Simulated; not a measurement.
# TiAl: strain energy, fitted

TiAl, P4/mmm, a = 2.810 Å, c = 4.066 Å. The structure is a Materials Project entry; whether it is the stable form wasn't checked. The program: r2SCAN, PAW, 500 eV, Γ-centred 18×18×14 mesh on 2 atoms, Gaussian smearing 0.10 eV; no spin polarisation. Series: shear of c along a, cell held, atoms fixed by symmetry; x is the strain in per cent (engineering shear). y is the free energy over the unstrained cell, V0 = 16.050 Å³/atom. Symmetry makes y even in x.

```
x (%) y (meV/atom)
  0.0          0.00
  1.5          1.41
  3.0          5.62
  4.5         12.61
  6.0             ?
  9.0         49.87
```

**Question.** Fit y = c2 x² + c4 x⁴ to the other rows, turn c2 into a modulus, and predict the missing energy.

**Answer.** Least squares on the rows shown. y = 0.62519 x² − 0.00011749 x⁴. In eV per unit strain² c2 is 6.252; this is the shear stiffness (E = ½ C V0 γ²): 2 × 6.252 × 160.2 / (16.050) = 125 GPa. At x = 6.0 the fit asked for gives 22.35 meV/atom. The run gave 22.36 meV/atom, so the fit is 0.01 meV/atom too low, a small miss on the scale of the series.

Cost: 6 runs of about 7.2 core-minutes in all, on Arm Neoverse V1 (shared hosts).